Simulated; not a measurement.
# LaAs2Ru2 (I4/mmm): single point with PBE

Aim: the single point of LaAs2Ru2 with PBE.

All numbers are computed with an electronic-structure code; they aren't measurements. Logs are shortened: lines on timing, memory, paths and dates and some standing lists are left out, and cuts for length are marked.

**1. The structure**

The structure is tetragonal, space group I4/mmm (No. 139). The conventional cell has a = 4.181 Å, b = 4.181 Å, c = 10.928 Å, α = 90.00°, β = 90.00°, γ = 90.00°. La (site symmetry 4/mmm) is surrounded by 8 As at 3.32 Å and 8 Ru at 3.44 Å. Ru (site symmetry -4m2) is surrounded by 4 As at 2.42 Å. Around As (site symmetry 4mm) lie 4 Ru at 2.42 Å.

The cell is a database's computed one.

**2. Single point, PBE**

input.yaml reads:

```yaml
crystal:
  lattice:
    - [-2.0903382746, 2.0903382746, 5.463883134]
    - [2.0903382746, -2.0903382746, 5.463883134]
    - [2.0903382746, 2.0903382746, -5.463883134]
  atoms:
    - { symbol: La, position: [0.0, 0.0, 0.0] }
    - { symbol: Ru, position: [0.25, 0.75, 0.5] }
    - { symbol: Ru, position: [0.75, 0.25, 0.5] }
    - { symbol: As, position: [0.63769329, 0.63769329, 0.0] }
    - { symbol: As, position: [0.36230671, 0.36230671, 0.0] }
hamiltonian:
  xc: pbe
  pseudopotentials: { kind: paw }
kpoints:
  mp_grid: { grid: [7, 7, 7] }
scf:
  occupations: { method: fermi_dirac, width: 0.05 }
output:
  forces: true
  stress: true
  eigenvalues: true
  write_density: true
  write_potential: true
  elf: true
  volumetric_format: npy
```

Potentials or basis: built-in PAW.

The run is started by

```
$ dft run input.yaml --threads 2 --pin off --max-ram 5632MiB --backend cpu --events-out ev --progress --plain --runs-dir out
```

What it wrote:

```text
Warning: RAYON_NUM_THREADS=2 ignored (pool sized by the plan → 2); use --threads N
Engine: dft, aarch64-unknown-linux-gnu
Pseudopotentials: kind: paw
Pseudopotential: La, paw, valence charge 11, recommended cutoff 420 eV (normal), La.paw
Pseudopotential: Ru, paw, valence charge 16, recommended cutoff 420 eV (normal), Ru.paw
Pseudopotential: As, paw, valence charge 15, recommended cutoff 420 eV (normal), As.paw
Functional definition: PBE
  parameter kappa = 0.804
  parameter beta = 0.06672455060314922
  exchange = pbe_x(kappa = kappa, mu = beta*pi^2/3)
  correlation = pbe_c(beta = beta)
Crystal: 5 atoms, lattice volume = 95.498 Å³
Basis set: ecut = 420 eV, 1863 PW (Γ), exchange–correlation on 90×90×90 points (8 copies of the dense FFT grid, shifted against one another)
Bands: 44, of which v1, the nominal top of the filled ones, is band 37 counted from 1 (36 counted from 0)
Symmetry: 16 space group operations
Space group: I4/mmm (ITA 139), of the structure as read, at distance tolerance 4.6e-5 Å
k-points: 40 of 343
Non-local potential: La, projectors of the file, l = 0: 3, l = 1: 2, l = 2: 2, l = 3: 3
Non-local potential: Ru, projectors of the file, l = 0: 3, l = 1: 2, l = 2: 2, l = 3: 1
Non-local potential: As, projectors of the file, l = 0: 2, l = 1: 2, l = 2: 3, l = 3: 1
PAW form: soft (Blöchl's): semilocal exchange-correlation on the pseudo side does not see the compensation charge
PAW one-centre angular grid: La, 590 points (default); XC on 64 Gauss nodes
PAW one-centre angular grid: Ru, 590 points (default); XC on 64 Gauss nodes
PAW one-centre angular grid: As, 590 points (default); XC on 64 Gauss nodes
Initial density: superposition of atomic densities (neutral atoms: chi_scale 0, normalization atom), corrected by the library's trained network
Initial wavefunctions: pseudopotential atomic-orbital guess
Functional: x = pbe(κ = 0.804, μ = 0.2195149727645171), c = pbe(β = 0.06672455060314922)
SCF iter   1: F=—  HF=-27723.531271 eV  |F-HF|=—  |Δ(HF+E_count)|=         —  Δρ=3.06e-3  dr2=8.46e-3  ethr=1.77e-3  ⟨swp⟩=5.4  Hψ=5734  notcnv=0
preconditioner: auto → Kerker (q_TF=auto, 2.609 Å⁻¹)  [metal: Δε(μ)=0.018 eV  Ē_g=7.812 eV  σ=0.050 eV  W_gap=0.09  n_scr=32 (ndim 8)  ℏωp=22.5 eV  f_vac=0.000  D(μ)=2.49/eV (n_scr^D=14)]
SCF iter   2: F=—  HF=-27723.532312 eV  |F-HF|=—  |Δ(HF+E_count)|=   1.04e-3  Δρ=1.62e-3  dr2=2.22e-3  ethr=1.16e-5  ⟨swp⟩=2.2  Hψ=3825  notcnv=0  defer=23
SCF iter   3: F=—  HF=-27723.532486 eV  |F-HF|=—  |Δ(HF+E_count)|=   1.74e-4  Δρ=4.07e-4  dr2=1.95e-4  ethr=3.04e-6  ⟨swp⟩=2.2  Hψ=2661  notcnv=0  defer=23
SCF iter   4: F=—  HF=-27723.532513 eV  |F-HF|=—  |Δ(HF+E_count)|=   2.64e-5  Δρ=1.38e-4  dr2=2.61e-5  ethr=2.67e-7  ⟨swp⟩=2.0  Hψ=3037  notcnv=0  defer=23
SCF iter   5: F=—  HF=-27723.532593 eV  |F-HF|=—  |Δ(HF+E_count)|=   8.05e-5  Δρ=4.78e-5  dr2=4.80e-6  ethr=3.58e-8  ⟨swp⟩=2.0  Hψ=2934  notcnv=0  defer=23
SCF iter   6: F=—  HF=-27723.532591 eV  |F-HF|=—  |Δ(HF+E_count)|=   2.23e-6  Δρ=2.33e-5  dr2=1.23e-6  ethr=6.58e-9  ⟨swp⟩=2.0  Hψ=2875  notcnv=0  defer=23
SCF iter   7: F=—  HF=-27723.532591 eV  |F-HF|=—  |Δ(HF+E_count)|=   9.53e-8  Δρ=6.51e-6  dr2=1.21e-7  ethr=1.69e-9  ⟨swp⟩=2.6  Hψ=2777  notcnv=0  defer=23
SCF iter   8: F=-27723.532591 eV  HF=-27723.532591 eV  |F-HF|=2.35e-9  |Δ(HF+E_count)|=   1.81e-8  Δρ=1.72e-6  dr2=5.46e-9  ethr=1.37e-10  ⟨swp⟩=10.8  Hψ=12305  notcnv=0
SCF 1 converged in 8 iterations: F = -27723.532591 eV  dr2 = 5.46e-9
SCF converged after 8 iterations
Free energy (F): -27723.532591 eV
Harris-Foulkes:  -27723.532591 eV  (|F-HF|=2.35e-9)
Internal energy: -27723.512238 eV  (E = F + TS)
E sigma→0 (E₀):  -27723.522414 eV
Entropy (-TS):   -0.020353 eV (-4.071 meV/atom)
Fermi energy:    16.181452 eV
--- Per-component energies (eV) ---
  E_band       = -629.878794
  E_kinetic    = 1435.856644
  E_local      = -7764.588578  (includes V_loc(G=0)·N_el)
  E_nonlocal   = -551.650209
  E_hartree    = 3545.186670
  E_xc         = -681.167691
  E_vxc        = -787.889226  (∫ρ·V_xc dr)
  E_paw        = -16014.462901  (= ΣΔE_a)
  E_vpaw       = -51.982624  (= ΣTr[D̂ρ^β])
  E_aug_tail   = -0.000356  (compensation charges beyond the density's cutoff)
  E_ewald      = -7692.685817
  E_smearing   = -0.020353  (= −TS)
  E_closure    = 0.000000  (closes the sum)
  Σ components = -27723.532591   (vs F -27723.532591, Δ=0.00e0)
--- Forces (eV/Å), atoms counted from 1 ---
  atom   1  La    -0.00000000     0.00000000     0.00000000
  atom   2  Ru    -0.00000000    -0.00000000     0.00000000
  atom   3  Ru     0.00000000     0.00000000     0.00000000
  atom   4  As     0.00000000     0.00000000    -0.34679154
  atom   5  As     0.00000000     0.00000000     0.34679154
  max |Σ_I F_I| component: 1.11e-16 eV/Å
--- Stress (GPa, compression-positive) ---
        2.103739       0.000000       0.000000
        0.000000       2.103739       0.000000
        0.000000       0.000000       1.541362
  P = ⅓ Tr σ = 1.9163 GPa (19.163 kbar)
--- Band table (eV; the first three rows and the last of 40) ---
  k-point 0: bands = ["-56.3300", "-56.2928", "-26.5468", "-26.5468", "-26.3372", "-26.3372", "-26.2947", "-26.2464", "-19.8971", "-19.8892", "-19.8892", "-19.8807", "-19.8807", "-19.8786", "-19.8595", "-19.8507", "-19.8486", "-19.8464", "-16.6622", "-0.4504", "-0.3207", "-0.3207", "3.2343", "4.9274", "9.7127", "11.3574", "11.3574", "12.1289", "12.1324", "12.8702", "12.8702", "14.6451", "14.8251", "15.3791", "15.3791", "15.4368", "15.7334", "17.0725", "17.4185", "17.4185", "18.0352", "18.0381", "18.1552", "18.2393"]
  k-point 1: bands = ["-56.3264", "-56.2963", "-26.5522", "-26.5040", "-26.3826", "-26.3333", "-26.2895", "-26.2503", "-19.8971", "-19.8906", "-19.8899", "-19.8829", "-19.8825", "-19.8786", "-19.8577", "-19.8511", "-19.8483", "-19.8463", "-16.6543", "-0.4333", "-0.4271", "-0.3750", "3.5490", "4.9362", "10.0422", "10.9018", "11.5649", "12.0492", "12.2076", "12.4522", "13.2314", "14.5486", "14.7787", "15.1582", "15.1593", "15.1809", "15.7129", "16.7128", "17.1301", "17.6717", "18.0410", "18.1049", "18.1541", "18.1876"]
  k-point 2: bands = ["-56.3185", "-56.3040", "-26.5642", "-26.4836", "-26.4070", "-26.3246", "-26.2777", "-26.2590", "-19.8971", "-19.8935", "-19.8915", "-19.8874", "-19.8856", "-19.8794", "-19.8546", "-19.8518", "-19.8477", "-19.8463", "-16.6367", "-0.5825", "-0.4943", "-0.3809", "4.0492", "4.9863", "9.9861", "10.9829", "11.3499", "12.0380", "12.2402", "12.9533", "13.4421", "14.0242", "14.1804", "14.6808", "14.7392", "15.0144", "15.9643", "16.6628", "17.3015", "17.7174", "17.9451", "18.0557", "18.1071", "18.1319"]
  k-point 39: bands = ["-56.3281", "-56.2947", "-26.5374", "-26.5366", "-26.3485", "-26.3477", "-26.2923", "-26.2484", "-19.8953", "-19.8872", "-19.8858", "-19.8854", "-19.8841", "-19.8806", "-19.8591", "-19.8505", "-19.8479", "-19.8468", "-16.6560", "-0.5360", "-0.4080", "-0.3061", "4.1096", "4.2486", "10.2096", "11.1195", "11.2366", "12.0660", "12.2873", "12.3282", "12.5289", "13.9226", "15.0318", "15.4345", "15.6977", "16.3743", "16.9311", "17.0702", "17.5894", "17.6185", "17.8376", "18.0044", "18.0558", "18.2341"]
```

rho_z.tsv:

```text
# z_ang	rho[e/angstrom^3]
# format = dft-planar-average/11
# lattice	-2.090338275	2.090338275	5.463883134
# lattice	2.090338275	-2.090338275	5.463883134
# lattice	2.090338275	2.090338275	-5.463883134
# sites	5
# site	57	0.000000000	0.000000000	0.000000000
# site	44	2.090338275	0.000000000	2.731941567
# site	44	0.000000000	2.090338275	2.731941567
# site	33	0.000000000	0.000000000	6.968563224
# site	33	0.000000000	0.000000000	3.959203044
0.000000	1.311572e0
0.138052	1.283728e0
0.276104	1.205244e0
0.414155	1.089774e0
0.552207	9.556801e-1
0.690259	8.211945e-1
[... 37 lines left out ...]
5.936227	1.205244e0
6.074278	1.283728e0
```

v_z.tsv:

```text
# z_ang	v_es[eV]	v_tot[eV]
# format = dft-planar-average/11
# xc	pbe
# density_cutoff_ev	1680
# datasets	La=:simpson_from_first_knot:soft	Ru=:simpson_from_first_knot:soft	As=:simpson_from_first_knot:soft
# lattice	-2.090338275	2.090338275	5.463883134
# lattice	2.090338275	-2.090338275	5.463883134
# lattice	2.090338275	2.090338275	-5.463883134
# sites	5
# site	57	0.000000000	0.000000000	0.000000000
# site	44	2.090338275	0.000000000	2.731941567
# site	44	0.000000000	2.090338275	2.731941567
# site	33	0.000000000	0.000000000	6.968563224
# site	33	0.000000000	0.000000000	3.959203044
0.000000	9.629281e0	-2.344553e0
0.138052	9.591658e0	-2.372828e0
0.276104	9.486472e0	-2.449605e0
0.414155	9.335056e0	-2.552558e0
0.552207	9.167175e0	-2.651283e0
0.690259	9.015305e0	-2.715488e0
[... 37 lines left out ...]
5.936227	9.486472e0	-2.449605e0
6.074278	9.591658e0	-2.372828e0
```

Run time: 7.6 s. Hardware: 2 threads of Arm Neoverse V1, shared host; peak memory 0.52 GiB.

Results:

| Property | Result |
| --- | --- |
| Free energy | -27723.5326 eV |
| Pressure | 1.9 GPa |
| Largest force | 0.347 eV/Å |
| Band gap on the k mesh | none (metal or under the smearing width) |

Forces on the atoms (eV/Å):
```
La   0.000  0.000  0.000
Ru   0.000  0.000  0.000
Ru   0.000  0.000  0.000
As   0.000  0.000 -0.347
As   0.000  0.000  0.347
```

Stress tensor (GPa, compression positive):
```
2.10 0.00 0.00
0.00 2.10 0.00
0.00 0.00 1.54
```

The run has no spin-orbit coupling, so splittings on La are missing.
